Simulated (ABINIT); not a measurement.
# Cr (Im-3m) in ABINIT: equation of state with r2SCAN

Aim: the equation of state of Cr with r2SCAN.

All numbers are computed with ABINIT 10.8.3 (patched build); they aren't measurements. Logs are shortened: lines on timing, memory, paths and dates and some standing lists are left out, and cuts for length are marked. The log counts tension as positive stress, the text compression.

### 1 The structure

Symmetry: Im-3m, No. 229, cubic system. The conventional cell has a = 2.969 Å, b = 2.969 Å, c = 2.969 Å, α = 90.00°, β = 90.00°, γ = 90.00°. Cr (site symmetry m-3m) has 8 Cr at 2.57 Å as nearest neighbours.

### 2 Equation of state, r2SCAN, collinear spin, ferromagnetic start

Input file run.abi:

```
ndtset 7
getwfk -1
scalecart1 3*0.9795861087
scalecart2 3*0.9864848297
scalecart3 3*0.9932883884
scalecart4 3*1.0000000000
scalecart5 3*1.0066227096
scalecart6 3*1.0131594038
scalecart7 3*1.0196128224

pp_dirpath "./"
pseudos "Cr.GGA_PBE-JTH.xml"

acell 4.8587547043 4.8587547043 4.8587547043
rprim
    -0.5773502692     0.5773502692     0.5773502692
     0.5773502692    -0.5773502692     0.5773502692
     0.5773502692     0.5773502692    -0.5773502692
ntypat 1
znucl 24
natom 1
typat 1
xred
     0.0000000000     0.0000000000     0.0000000000

ecut 761.918815 eV
pawecutdg 50.0

kptopt 1
ngkpt 7 7 7
nshiftk 1
shiftk 0.0 0.0 0.0

ixc -497498
usekden 1
pawxcdev 0

nband 12
occopt 3
tsmear 0.05 eV

nsppol 2
spinat
     0.0000000000     0.0000000000     3.0000000000

nstep 100
tolvrs 1.0e-7

iomode 3
prtwf 1
prtden 0
prteig 0
prtebands 0
enunit 2
```

Potentials or basis: JTH PAW PBE v2.0.

Launch:

```console
abinit run.abi > log 2>&1
```

run.abo:

```text
.Version 10.8.3 of ABINIT
 DATASET    1 : space group Im -3 m (#229); Bravais cI (body-center cubic)
================================================================================
 Values of the parameters that define the memory need for DATASET  1.
     intxc =       0    ionmov =       0      iscf =      17    lmnmax =      18
     lnmax =       6     mgfft =      24  mpssoang =       3    mqgrid =    3001
     natom =       1  nloc_mem =       2    nspden =       2   nspinor =       1
    nsppol =       2      nsym =      48    n1xccc =       1    ntypat =       1
    occopt =       3   xclevel =       2
       mpw =         598          nfft =       13824          nkpt =          20
 PAW method is used; the additional fine FFT grid is defined by:
   mgfftf=        32    nfftf =     32768
================================================================================
================================================================================
[... 71 lines left out ...]
 DATASET    7 : space group Im -3 m (#229); Bravais cI (body-center cubic)
================================================================================
 Values of the parameters that define the memory need for DATASET  7.
     intxc =       0    ionmov =       0      iscf =      17    lmnmax =      18
     lnmax =       6     mgfft =      24  mpssoang =       3    mqgrid =    3001
     natom =       1  nloc_mem =       2    nspden =       2   nspinor =       1
    nsppol =       2      nsym =      48    n1xccc =       1    ntypat =       1
    occopt =       3   xclevel =       2
       mpw =         679          nfft =       13824          nkpt =          20
 PAW method is used; the additional fine FFT grid is defined by:
   mgfftf=        32    nfftf =     32768
================================================================================
================================================================================

--------------------------------------------------------------------------------
------------- Echo of variables that govern the present computation ------------
--------------------------------------------------------------------------------
 -outvars: echo values of preprocessed input variables --------
            acell      4.8587547043E+00  4.8587547043E+00  4.8587547043E+00 Bohr
              amu      5.19961000E+01
             ecut      2.80000000E+01 Hartree
           enunit           2
           getwfk          -1
              ixc     -497498
           jdtset        1    2    3    4    5    6    7
         kptrlatt        7    0    0      0    7    0      0    0    7
          kptrlen1     3.33169803E+01
          kptrlen2     3.35516146E+01
          kptrlen3     3.37830124E+01
          kptrlen4     3.40112829E+01
          kptrlen5     3.42365298E+01
          kptrlen6     3.44588511E+01
          kptrlen7     3.46783402E+01
            natom           1
            nband          12
           ndtset           7
            ngfft          24      24      24
          ngfftdg          32      32      32
[... 36 lines left out ...]
           tolvrs      1.00000000E-07
           tsmear      1.83746611E-03 Hartree
            typat      1
          usekden           1
           useylm           1
            znucl       24.00000

================================================================================

 chkinp: Checking input parameters for consistency, jdtset=   1.

 chkinp: Checking input parameters for consistency, jdtset=   2.
[... 36 lines left out ...]
 getcut: wavevector=  0.0000  0.0000  0.0000  ngfft=  32  32  32
         ecut(hartree)=     50.000   => boxcut(ratio)=   2.11425

--- Pseudopotential description ------------------------------------------------
- pspini: atom type   1  psp file is ./Cr.GGA_PBE-JTH.xml
 Pseudopotential format is: paw10
 basis_size (lnmax)=  6 (lmn_size= 18), orbitals=   0   0   1   1   2   2
 Spheres core radius: rc_sph= 2.10817612
 Shapefunction is SIN type: shapef(r)=[sin(pi*r/rshp)/(pi*r/rshp)]**2
 Radius for shape functions =  1.80035846
 Compensation charge density is not taken into account in XC energy/potential

   3.78186631E+02                                ecore*ucvol(ha*bohr**3)
--------------------------------------------------------------------------------

================================================================================

--- !BeginCycle
iteration_state: {dtset: 1, }
solver: {iscf: 17, nstep: 100, nline: 4, wfoptalg: 10, }
tolerances: {tolvrs: 1.00E-07, }
...
[... 1589 lines left out ...]
-Cartesian components of stress tensor (GPa)         [Pressure= -3.5997E+01 GPa]
- sigma(1 1)=  3.59966921E+01  sigma(3 2)=  0.00000000E+00
- sigma(2 2)=  3.59966921E+01  sigma(3 1)=  0.00000000E+00
- sigma(3 3)=  3.59966921E+01  sigma(2 1)=  0.00000000E+00

== END DATASET(S) ==============================================================
================================================================================

 -outvars: echo values of variables after computation  --------
            acell      4.8587547043E+00  4.8587547043E+00  4.8587547043E+00 Bohr
           etotal1    -8.3468688434E+01
           etotal2    -8.3467418596E+01
           etotal3    -8.3465939377E+01
           etotal4    -8.3464275342E+01
           etotal5    -8.3462447852E+01
           etotal6    -8.3460475484E+01
           etotal7    -8.3458380997E+01
            fcart1    -0.0000000000E+00 -0.0000000000E+00 -0.0000000000E+00
            fcart2    -0.0000000000E+00 -0.0000000000E+00 -0.0000000000E+00
            fcart3    -0.0000000000E+00 -0.0000000000E+00 -0.0000000000E+00
            fcart4    -0.0000000000E+00 -0.0000000000E+00 -0.0000000000E+00
            fcart5    -0.0000000000E+00 -0.0000000000E+00 -0.0000000000E+00
            fcart6    -0.0000000000E+00 -0.0000000000E+00 -0.0000000000E+00
            fcart7    -0.0000000000E+00 -0.0000000000E+00 -0.0000000000E+00
            rprim1    -5.6556430356E-01  5.6556430356E-01  5.6556430356E-01
                       5.6556430356E-01 -5.6556430356E-01  5.6556430356E-01
                       5.6556430356E-01  5.6556430356E-01 -5.6556430356E-01
[... 17 lines left out ...]
                       5.8867373749E-01  5.8867373749E-01 -5.8867373749E-01
           strten1     6.6224243961E-04  6.6224243961E-04  6.6224243961E-04
                       0.0000000000E+00  0.0000000000E+00  0.0000000000E+00
           strten2     7.8715615716E-04  7.8715615716E-04  7.8715615716E-04
                       0.0000000000E+00  0.0000000000E+00  0.0000000000E+00
           strten3     8.9820505790E-04  8.9820505790E-04  8.9820505790E-04
                       0.0000000000E+00  0.0000000000E+00  0.0000000000E+00
           strten4     9.9560082644E-04  9.9560082644E-04  9.9560082644E-04
                       0.0000000000E+00  0.0000000000E+00  0.0000000000E+00
           strten5     1.0823151689E-03  1.0823151689E-03  1.0823151689E-03
                       0.0000000000E+00  0.0000000000E+00  0.0000000000E+00
           strten6     1.1568334401E-03  1.1568334401E-03  1.1568334401E-03
                       0.0000000000E+00  0.0000000000E+00  0.0000000000E+00
           strten7     1.2235026949E-03  1.2235026949E-03  1.2235026949E-03
                       0.0000000000E+00  0.0000000000E+00  0.0000000000E+00
 Calculation completed.
```

Run time: 6.7 min. Hardware: 1 thread of Arm Neoverse V2, shared host; peak memory 0.16 GiB.

Results:

* Equilibrium volume: 11.31 Å³/atom (rough: see the caveat)
* Bulk modulus: 276 GPa (rough)

Energy against volume, from the lowest point:
| volume (Å³/atom) | energy (meV/atom) |
| --- | --- |
| 12.299 | 0.00 |
| 12.561 | 34.55 |
| 12.823 | 74.81 |
| 13.084 | 120.09 |
| 13.346 | 169.81 |
| 13.608 | 223.49 |
| 13.870 | 280.48 |

Caveat: the k mesh is coarse (spacing up to 0.43 Å⁻¹), so the values aren't converged; pressures at fixed basis lie under the slope of the energies; the minimum lies near or beyond the end of the volumes run; the PAW data sets were made with another functional, which shifts forces and pressure a little.
